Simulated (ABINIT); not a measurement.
The system is BaO2.

```xyz
3
Lattice="-1.9008 1.9008 3.3893 1.9008 -1.9008 3.3893 1.9008 1.9008 -3.3893" Properties=species:S:1:pos:R:3 pbc="T T T"
Ba    0.0000    0.0000    0.0000
O     0.0000    0.0000    4.1302
O     0.0000    0.0000    2.6484
```

Base run:

| Quantity | Value |
| --- | --- |
| Program | ABINIT 10.8.3 (patched build) |
| Functional | r2SCAN |
| Potentials or basis | JTH PAW PBE v2.0 |
| Cutoff | 762 eV |
| k mesh | 10 × 10 × 10 |
| Occupations | fermi-dirac, width 0.05 eV |
| Spin | no spin polarisation |

Its results: band gap on the k mesh 2.60 eV, direct; pressure 2.2 GPa; largest force 0.141 eV/Å.

Task: The run is repeated on the same cell with these changes: functional from r2SCAN to PBEsol; cutoff from 762 eV to 626 eV; fine-grid cutoff from 1360.57 eV to 1224.51 eV. What comes out?

Result: Band gap on the k mesh 2.01 eV, direct; pressure -0.3 GPa; largest force 0.245 eV/Å.

Caveats: this set's barium file shifts pressures by 1.5 GPa and gaps by 0.1 eV against other sets; the PAW data sets were made with another functional, which shifts forces and pressure a little; spin-orbit coupling is left out, which moves the levels of the heavy elements; the atomic spheres overlap.

Wall-clock times with 3 atoms in the input: PBEsol band structure, 3.2 min; r2SCAN band structure, 13 min. They ran on one thread of Arm Neoverse V1. Launch command: `abinit run.abi > log 2>&1`. Each time covers all that its run computed. The hosts were shared, so the times are rough.
